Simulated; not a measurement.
# ZnGeAs2: the cost of one run

Program: an electronic-structure code. Level of theory: DFT, levels as named, plane waves, PAW. These are calculated values, not measurements.

## Step 1: The starting structure

Symmetry: I-42d, No. 122, tetragonal system. The conventional cell has a = 5.670 Å, b = 5.670 Å, c = 11.150 Å, α = 90.00°, β = 90.00°, γ = 90.00°. Around Zn (site symmetry -4) lie 4 As at 2.49 Å. Ge (site symmetry -4) has 4 As at 2.40 Å as nearest neighbours. Around As (site symmetry 2) lie 2 Ge at 2.40 Å and 2 Zn at 2.49 Å.

Coordinates:

```
CELL_PARAMETERS angstrom
-2.83500 2.83500 5.57500
2.83500 -2.83500 5.57500
2.83500 2.83500 -5.57500
ATOMIC_POSITIONS crystal
Zn 0.00000 0.00000 0.00000
Zn 0.75000 0.25000 0.50000
Ge 0.50000 0.50000 0.00000
Ge 0.25000 0.75000 0.50000
As 0.37500 0.38900 0.51400
As 0.61100 0.12500 0.98600
As 0.87500 0.86100 0.48600
As 0.13900 0.62500 0.01400
```

## Step 2: PBE: cell and atoms

input.yaml

```yaml
crystal:
  lattice:
    - [-2.835, 2.835, 5.575]
    - [2.835, -2.835, 5.575]
    - [2.835, 2.835, -5.575]
  atoms:
    - { symbol: Zn, position: [0.0, 0.0, 0.0] }
    - { symbol: Zn, position: [0.75, 0.25, 0.5] }
    - { symbol: Ge, position: [0.5, 0.5, 0.0] }
    - { symbol: Ge, position: [0.25, 0.75, 0.5] }
    - { symbol: As, position: [0.375, 0.389, 0.514] }
    - { symbol: As, position: [0.611, 0.125, 0.986] }
    - { symbol: As, position: [0.875, 0.861, 0.486] }
    - { symbol: As, position: [0.139, 0.625, 0.014] }
  symmetry: { tolerance: 0.0003 }
hamiltonian:
  xc: pbe
  pseudopotentials: { kind: paw, paw: { folder: soft_1 } }
basis:
  ecutwfc: 420
magnetization:
  spin_polarized: false
scf:
  occupations: { method: fermi_dirac, width: 0.02 }
kpoints:
  mp_grid: { grid: [6, 6, 6], shift: [0, 0, 0] }
output:
  forces: true
  stress: true
  eigenvalues: true
relax:
  max_steps: 60
  cell: {}
```

Started as:

```console
$ dft run input.yaml --threads 2 --pin off --max-ram 5632MiB --backend cpu --events-out ev --progress --plain --runs-dir out
```

What time and memory should one allow on 2 threads of Intel Xeon Platinum 8488C (Sapphire Rapids), shared host?

About 69 s, with a peak of 0.74 GiB.
